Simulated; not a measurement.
The following input was run with an electronic-structure code.

```yaml
crystal:
  lattice:
    - [4.5805303296, 0.0, 0.0]
    - [-2.2902651648, 3.9668556282, 0.0]
    - [0.0, 0.0, 4.7568669578]
  atoms:
    - { symbol: Sr, position: [0.0, 0.0, 0.0] }
    - { symbol: Al, position: [0.3333333333, 0.6666666667, 0.461700108] }
    - { symbol: Al, position: [0.6666666667, 0.3333333333, 0.538299892] }
    - { symbol: H, position: [0.3333333333, 0.6666666667, 0.0967916153] }
    - { symbol: H, position: [0.6666666667, 0.3333333333, 0.9032083847] }
basis:
  ecutwfc: 420
kpoints:
  mp_grid: { grid: [12, 12, 8] }
hamiltonian:
  xc: pbe
scf:
  occupations: { method: gaussian, width: 0.1 }
output:
  forces: true
  stress: true
  eigenvalues: true
  write_density: true
  write_potential: true
  elf: true
  volumetric_format: npy
relax:
  adjacent_minimum: "off"
  f_tol: 0.01
  max_steps: 30
  cell: { stress_tol: 0.1, fix: [volume] }
```

Command:
```bash
dft run input.yaml --threads 1 --pin off --max-ram 2560MiB --backend cpu --events-out ev --progress --plain --runs-dir out
```

All numbers below come from an electronic-structure code, DFT PBE, scalar-relativistic, plane waves, PAW.

From the run's log, abridged:

```
Pseudopotentials: kind: paw
Pseudopotential: Sr, paw, valence charge 10, recommended cutoff 420 eV (normal)
Pseudopotential: Al, paw, valence charge 3, recommended cutoff 420 eV (normal)
Pseudopotential: H, paw, valence charge 1, recommended cutoff 420 eV (normal)
Functional definition: PBE
Crystal: 5 atoms, lattice volume = 86.434 Å³
Basis set: ecut = 420 eV, 1689 PW (Γ), exchange–correlation on 64×64×64 points (8 copies of the dense FFT grid, shifted against one another)
Bands: 14, of which v1, the nominal top of the filled ones, is band 9 counted from 1 (8 counted from 0)
Symmetry: 12 space group operations
Space group: P-3m1 (ITA 164), of the structure as read, at distance tolerance 4.4e-5 Å
k-points: 131 of 1152
Initial density: superposition of atomic densities (neutral atoms: chi_scale 0, normalization atom), corrected by the library's trained network
Initial wavefunctions: pseudopotential atomic-orbital guess
Functional: x = pbe(κ = 0.804, μ = 0.21951497), c = pbe(β = 0.06672455)
SCF iter   1: F=—  HF=-4652.466968 eV  |F-HF|=—  |Δ(HF+E_count)|=         —  Δρ=1.46e-3  dr2=3.92e-3  ethr=1.77e-3  ⟨swp⟩=7.9  Hψ=14368  notcnv=0
SCF iter   2: F=—  HF=-4652.467517 eV  |F-HF|=—  |Δ(HF+E_count)|=   5.49e-4  Δρ=9.96e-4  dr2=1.85e-3  ethr=2.18e-5  ⟨swp⟩=2.0  Hψ=3560  notcnv=0  defer=6
SCF iter   3: F=—  HF=-4652.467288 eV  |F-HF|=—  |Δ(HF+E_count)|=   2.30e-4  Δρ=2.76e-4  dr2=1.76e-4  ethr=1.03e-5  ⟨swp⟩=2.2  Hψ=2224  notcnv=0  defer=6
SCF iter   4: F=—  HF=-4652.467249 eV  |F-HF|=—  |Δ(HF+E_count)|=   3.82e-5  Δρ=1.50e-4  dr2=3.12e-5  ethr=9.76e-7  ⟨swp⟩=2.4  Hψ=2404  notcnv=0  defer=6
SCF iter   5: F=—  HF=-4652.467236 eV  |F-HF|=—  |Δ(HF+E_count)|=   1.39e-5  Δρ=1.82e-5  dr2=2.86e-7  ethr=1.73e-7  ⟨swp⟩=2.1  Hψ=2294  notcnv=0  defer=6
SCF iter   6: F=-4652.467236 eV  HF=-4652.467236 eV  |F-HF|=8.82e-10  |Δ(HF+E_count)|=   1.25e-7  Δρ=4.99e-6  dr2=1.27e-8  ethr=5.56e-10  ⟨swp⟩=14.3  Hψ=16682  notcnv=0
SCF 1 converged in 6 iterations: F = -4652.467236 eV  dr2 = 1.27e-8
relax step   1: F+E_penalty+E_count = -4652.46723567 eV  Δ(F+E_penalty+E_count) = +0.000e0 eV  max|allowed force component| = 1.002e-1 eV/Å  Δτ_max = 0.0000 Å  P = -1.445 GPa  Ω = 86.434 Å³  fix = [volume]  reactions: volume -1.445 GPa (6 SCF iters, dr2 threshold 1.00e-7 eV, accepted)
Basis set: ecut = 420 eV, 1691 PW (Γ), exchange–correlation on 64×64×64 points (8 copies of the dense FFT grid, shifted against one another)
Initial density: handed on by an earlier stage of this run
Initial wavefunctions: those handed on with the density
SCF iter   1: F=—  HF=-4652.470640 eV  |F-HF|=—  |Δ(HF+E_count)|=         —  Δρ=1.72e-3  dr2=2.48e-3  ethr=1.60e-5  ⟨swp⟩=2.8  Hψ=13926  notcnv=0
SCF iter   2: F=—  HF=-4652.470202 eV  |F-HF|=—  |Δ(HF+E_count)|=   4.38e-4  Δρ=9.57e-4  dr2=8.30e-4  ethr=1.38e-5  ⟨swp⟩=1.0  Hψ=1834  notcnv=0
SCF iter   3: F=—  HF=-4652.469946 eV  |F-HF|=—  |Δ(HF+E_count)|=   2.56e-4  Δρ=1.03e-4  dr2=2.15e-5  ethr=4.61e-6  ⟨swp⟩=2.4  Hψ=2361  notcnv=0
SCF iter   4: F=—  HF=-4652.469848 eV  |F-HF|=—  |Δ(HF+E_count)|=   9.79e-5  Δρ=4.20e-5  dr2=1.54e-6  ethr=1.19e-7  ⟨swp⟩=2.0  Hψ=2462  notcnv=0
SCF iter   5: F=-4652.469849 eV  HF=-4652.469849 eV  |F-HF|=2.81e-8  |Δ(HF+E_count)|=   6.60e-8  Δρ=6.23e-6  dr2=7.76e-8  ethr=2.78e-9  ⟨swp⟩=12.1  Hψ=15781  notcnv=0
SCF 2 converged in 5 iterations: F = -4652.469849 eV  dr2 = 7.76e-8
relax step   2: F+E_penalty+E_count = -4652.46984852 eV  Δ(F+E_penalty+E_count) = -2.613e-3 eV  max|allowed force component| = 4.713e-2 eV/Å  Δτ_max = 0.0291 Å  P = -1.111 GPa  Ω = 86.434 Å³  energy of the carried Pulay correction = -6.403e-18 eV  fix = [volume]  reactions: volume -1.111 GPa (5 SCF iters, dr2 threshold 5.00e-7 eV, accepted)
SCF iter   1: F=—  HF=-4652.470013 eV  |F-HF|=—  |Δ(HF+E_count)|=         —  Δρ=4.12e-4  dr2=1.42e-4  ethr=8.68e-7  ⟨swp⟩=3.1  Hψ=14500  notcnv=0
SCF iter   2: F=—  HF=-4652.469997 eV  |F-HF|=—  |Δ(HF+E_count)|=   1.66e-5  Δρ=2.39e-4  dr2=5.43e-5  ethr=7.88e-7  ⟨swp⟩=1.0  Hψ=1834  notcnv=0
SCF iter   3: F=—  HF=-4652.469945 eV  |F-HF|=—  |Δ(HF+E_count)|=   5.18e-5  Δρ=2.83e-5  dr2=1.72e-6  ethr=3.02e-7  ⟨swp⟩=2.1  Hψ=2477  notcnv=0
SCF iter   4: F=—  HF=-4652.469945 eV  |F-HF|=—  |Δ(HF+E_count)|=   4.93e-7  Δρ=1.04e-5  dr2=1.71e-7  ethr=9.56e-9  ⟨swp⟩=2.3  Hψ=2329  notcnv=0
SCF iter   5: F=-4652.469944 eV  HF=-4652.469944 eV  |F-HF|=5.91e-10  |Δ(HF+E_count)|=   4.03e-8  Δρ=2.48e-6  dr2=6.67e-9  ethr=7.71e-10  ⟨swp⟩=10.0  Hψ=12790  notcnv=0
SCF 3 converged in 5 iterations: F = -4652.469944 eV  dr2 = 6.67e-9
relax step   3: F+E_penalty+E_count = -4652.46994448 eV  Δ(F+E_penalty+E_count) = -9.595e-5 eV  max|allowed force component| = 2.504e-2 eV/Å  Δτ_max = 0.0111 Å  P = -1.056 GPa  Ω = 86.434 Å³  energy of the carried Pulay correction = -3.202e-17 eV  fix = [volume]  reactions: volume -1.056 GPa (5 SCF iters, dr2 threshold 1.39e-7 eV, accepted)
SCF iter   1: F=—  HF=-4652.470201 eV  |F-HF|=—  |Δ(HF+E_count)|=         —  Δρ=1.83e-4  dr2=3.10e-5  ethr=2.25e-7  ⟨swp⟩=3.0  Hψ=13706  notcnv=0
SCF iter   2: F=—  HF=-4652.470135 eV  |F-HF|=—  |Δ(HF+E_count)|=   6.67e-5  Δρ=1.06e-4  dr2=1.16e-5  ethr=1.72e-7  ⟨swp⟩=1.0  Hψ=1834  notcnv=0
SCF iter   3: F=—  HF=-4652.470132 eV  |F-HF|=—  |Δ(HF+E_count)|=   2.61e-6  Δρ=1.38e-5  dr2=3.35e-7  ethr=6.43e-8  ⟨swp⟩=2.4  Hψ=2483  notcnv=0
SCF iter   4: F=-4652.470132 eV  HF=-4652.470132 eV  |F-HF|=1.43e-8  |Δ(HF+E_count)|=   9.44e-8  Δρ=4.52e-6  dr2=3.08e-8  ethr=2.18e-10  ⟨swp⟩=11.1  Hψ=13645  notcnv=0
SCF 4 converged in 4 iterations: F = -4652.470132 eV  dr2 = 3.08e-8
relax step   4: F+E_penalty+E_count = -4652.47013194 eV  Δ(F+E_penalty+E_count) = -1.875e-4 eV  max|allowed force component| = 5.734e-4 eV/Å  Δτ_max = 0.0047 Å  P = -1.083 GPa  Ω = 86.434 Å³  energy of the carried Pulay correction = -6.403e-18 eV  fix = [volume]  reactions: volume -1.083 GPa (4 SCF iters, dr2 threshold 3.92e-8 eV, accepted)
Basis set: ecut = 420 eV, 1691 PW (Γ), exchange–correlation on 64×64×72 points (8 copies of the dense FFT grid, shifted against one another)
Initial wavefunctions: pseudopotential atomic-orbital guess (no wavefunctions were taken with the density)
SCF iter   1: F=—  HF=-4652.470208 eV  |F-HF|=—  |Δ(HF+E_count)|=         —  Δρ=4.80e-5  dr2=9.78e-8  ethr=7.33e-7  ⟨swp⟩=3.5  Hψ=19664  notcnv=0
SCF iter   2: F=—  HF=-4652.470176 eV  |F-HF|=—  |Δ(HF+E_count)|=   3.23e-5  Δρ=2.42e-5  dr2=2.80e-8  ethr=5.43e-10  ⟨swp⟩=3.1  Hψ=3551  notcnv=0
SCF iter   3: F=—  HF=-4652.470181 eV  |F-HF|=—  |Δ(HF+E_count)|=   4.84e-6  Δρ=1.68e-6  dr2=2.55e-9  ethr=1.56e-10  ⟨swp⟩=2.0  Hψ=2482  notcnv=0
SCF iter   4: F=—  HF=-4652.470181 eV  |F-HF|=—  |Δ(HF+E_count)|=  5.76e-10  Δρ=1.06e-6  dr2=7.14e-10  ethr=1.42e-11  ⟨swp⟩=2.2  Hψ=2703  notcnv=0
SCF iter   5: F=-4652.470181 eV  HF=-4652.470181 eV  |F-HF|=3.27e-11  |Δ(HF+E_count)|=   6.21e-9  Δρ=2.17e-7  dr2=2.26e-11  ethr=1.11e-12  ⟨swp⟩=6.2  Hψ=10645  notcnv=0
SCF 5 converged in 5 iterations: F = -4652.470181 eV  dr2 = 2.26e-11
SCF converged after 5 iterations
Free energy (F): -4652.470181 eV
Harris-Foulkes:  -4652.470181 eV  (|F-HF|=3.27e-11)
Internal energy: -4652.468651 eV  (E = F + TS)
E sigma→0 (E₀):  -4652.469416 eV
Entropy (-TS):   -0.001530 eV (-0.306 meV/atom)
Fermi energy:    6.162836 eV
--- Per-component energies (eV) ---
  E_band       = -107.697213
  E_kinetic    = 314.559344
  E_local      = -740.820491  (includes V_loc(G=0)·N_el)
  E_nonlocal   = 225.611010
  E_hartree    = 191.788682
  E_xc         = -269.237215
  E_vxc        = -241.172362  (∫ρ·V_xc dr)
  E_paw        = -3630.665500  (= ΣΔE_a)
  E_vpaw       = -49.449701  (= ΣTr[D̂ρ^β])
  E_aug_tail   = -0.002329  (compensation charges beyond the density's cutoff)
  E_ewald      = -743.702153
  E_smearing   = -0.001530  (= −TS)
--- Forces (eV/Å), atoms counted from 1 ---
  atom   1  Sr     0.00000000     0.00000000     0.00000000
  atom   2  Al     0.00000000     0.00000000    -0.00051043
  atom   3  Al     0.00000000     0.00000000     0.00051043
  atom   4  H      0.00000000     0.00000000     0.00025100
  atom   5  H      0.00000000     0.00000000    -0.00025100
--- Stress (GPa, compression-positive) ---
       -1.086806       0.000000       0.000000
        0.000000      -1.086806       0.000000
        0.000000       0.000000      -1.073381
  P = ⅓ Tr σ = -1.0823 GPa (-10.823 kbar)
--- Band table (eV; the first three rows and the last of 131) ---
  k-point 0: bands = ["-29.6823", "-11.7072", "-11.6592", "-11.6592", "-2.4707", "1.8641", "2.8387", "5.6672", "5.6672", "6.5371", "8.8400", "8.8400", "9.8819", "9.8819"]
  k-point 1: bands = ["-29.6822", "-11.7146", "-11.6587", "-11.6587", "-2.3689", "1.4573", "3.0708", "5.7465", "5.7465", "6.7418", "8.4140", "8.4140", "9.7801", "9.9748"]
  k-point 2: bands = ["-29.6818", "-11.7324", "-11.6573", "-11.6573", "-2.0724", "0.7012", "3.3895", "5.9757", "5.9757", "7.2184", "7.8751", "7.8751", "9.1216", "9.1216"]
  k-point 130: bands = ["-29.6760", "-11.7352", "-11.7352", "-11.7279", "0.1513", "0.1513", "2.3567", "2.3567", "3.9796", "7.5704", "10.2001", "10.2001", "10.7296", "10.9445"]
--- Relaxed structure (4 steps of the walk, 4 accepted, 1 SCFs on fresh bases) ---
  F+E_penalty+E_count = -4652.47018094 eV   max|allowed force component| = 5.104e-4 eV/Å   (the final SCF, on the basis selected at the relaxed cell)
  cell:  # Å, volume = 86.4337 Å³
    - [4.56257493, 0.0, 0.0]
    - [-2.28128746, 3.95130579, 0.0]
    - [0.0, 0.0, 4.79438064]
  atoms:
    - { symbol: Sr, position: [0.0, 0.0, 0.0] }
    - { symbol: Al, position: [0.33333333, 0.66666666, 0.46125258] }
    - { symbol: Al, position: [0.66666666, 0.33333333, 0.53874741] }
    - { symbol: H, position: [0.33333333, 0.66666666, 0.10233389] }
    - { symbol: H, position: [0.66666666, 0.33333333, 0.89766610] }
```

The relaxation met its thresholds.

The run took 110 s on 1 thread of Intel(R) Xeon(R) Processor @ 2.50GHz (Skylake/Cascade Lake), on a shared host, peak memory 0.48 GiB.